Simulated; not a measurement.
## Compressing WN2: a fit and a missing row

WN2, P6_3/mmc, a = 2.931 Å, c = 7.786 Å. The structure is a Materials Project entry; whether it is the stable form wasn't checked. The program: PBE, PAW, 420 eV, Γ-centred 12×12×4 mesh on 6 atoms, Gaussian smearing 0.02 eV; no spin polarisation. Shape and atoms are relaxed at each volume; pressure is positive in compression.

```tsv
V (Å³/atom)	P (GPa)
8.496	?
8.786	39.62
9.075	24.26
9.365	11.14
9.655	0.00
9.944	-9.51
10.234	-17.62
10.620	-26.56
```

**Question.** Take V0 = 9.655 Å³/atom, fit the third-order Birch–Murnaghan form to the other rows, and predict the missing pressure.

**Answer.** With the Eulerian strain f = ½[(V0/V)^(2/3) − 1] and y = P/[3f(1 + 2f)^(5/2)], the form is the line y = B0 + 1.5 B0 (B0′ − 4) f. Rows (f, y): 0.03245, 347.8; 0.02108, 346.0; 0.01027, 343.7; -0.00974, 341.9; -0.01904, 339.9; -0.03077, 337.2. Means f = 0.0007083, y = 342.75; Σ(Δf)² = 0.003004, ΣΔfΔy = 0.4755; the slope is their ratio. y = 342.6 + 158.3 f GPa, so B0 = 342.6 GPa and B0′ = 4 + 2 × (158.3)/(3 × 342.6) = 4.31. At V = 8.496, f = 0.04450, y = 349.64 and P = 57.77 GPa. The run gave 57.65 GPa, so the fit is 0.12 GPa too high, a small miss on the scale of the series.

Spin–orbit coupling is left out, which can shift energies with elements as heavy as these.

Wall times with 6 atoms in the input, where recorded: PBE cell relaxation, 14 s on 4 threads of Arm Neoverse V1; PBE fixed-volume relaxation (7 runs), 36 to 61 s each on one thread of Intel Xeon Platinum 8259CL (Skylake/Cascade Lake). This isn't a like-for-like benchmark. The hosts were shared, so the times are rough. The program was a development build.
